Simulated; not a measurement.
# MgAu: a single-point run

Wanted: a converged single-point run for MgAu, and a check of what comes out. The structure is shown as the input types it.

Computed with an electronic-structure code (DFT, PBE, all-electron PAW with datasets made for the crystal, scalar-relativistic, unless a step's input says otherwise).

1 further run of the same task is left out (it didn't finish). Runs told in other sessions of the task aren't counted.

## (1) The system as given

It takes space group R-3m (No. 166, trigonal). The conventional cell has a = 4.678 Å, b = 4.678 Å, c = 5.475 Å, α = 90.00°, β = 90.00°, γ = 120.00°. Mg (site symmetry -3m) is surrounded by 8 Au at 2.74 to 2.85 Å. Au (site symmetry -3m) is surrounded by 8 Mg at 2.74 to 2.85 Å.

Structure file:

```
Mg Au
1.0
     3.25900   -0.04888   -0.04888
    -0.04888    3.25900   -0.04888
    -0.04888   -0.04888    3.25900
Mg Au
1 1
Direct
  0.50000 0.50000 0.50000
  0.00000 0.00000 0.00000
```

## (2) The run

input.yaml

```yaml
crystal:
  lattice:
    - [3.259, -0.048885, -0.048885]
    - [-0.048885, 3.259, -0.048885]
    - [-0.048885, -0.048885, 3.259]
  atoms:
    - { symbol: Mg, position: [0.5, 0.5, 0.5] }
    - { symbol: Au, position: [0.0, 0.0, 0.0] }
kpoints:
  mp_grid: { grid: [13, 12, 14] }
scf:
  occupations: { method: fermi_dirac, width: 0.05 }
  max_iter: 60
hamiltonian:
  xc: pbe
  pseudopotentials: { kind: all_electron, datasets: crystal }
output:
  forces: true
  stress: true
  eigenvalues: true
  efg: { contact_densities: true }
```

The run is started by

```console
$ dft run input.yaml --threads 1 --pin off --max-ram 2048MiB --backend cpu --events-out ev --progress --plain --runs-dir out
```

**Question.** How will this run end, and is anything wrong with its input?

The program finished normally, with warnings (crystal datasets made, gradients without spin orbit, symmetry narrowed by mesh). Its log warns: «crystal.symmetry: narrowed to the stabiliser of the k-point mesh — unitary ops 12 → 2; excluded 10 operations that carry a point of the 13×12×14 mesh (shift [0, 0 ...»

Look at the input: kpoints.mp_grid.grid is [13, 12, 14]. Unequal divisions along equivalent axes break the crystal's symmetry in the sampling.

The test: set kpoints.mp_grid.grid to [13, 13, 13].

Of two timed runs behind this (inputs of 2 atoms), the shorter took 9.8 s of wall time and the longer 39 s, on one thread of Intel Xeon 6975P-C (Granite Rapids). The hosts were shared, so the times are rough. The program was a development build.
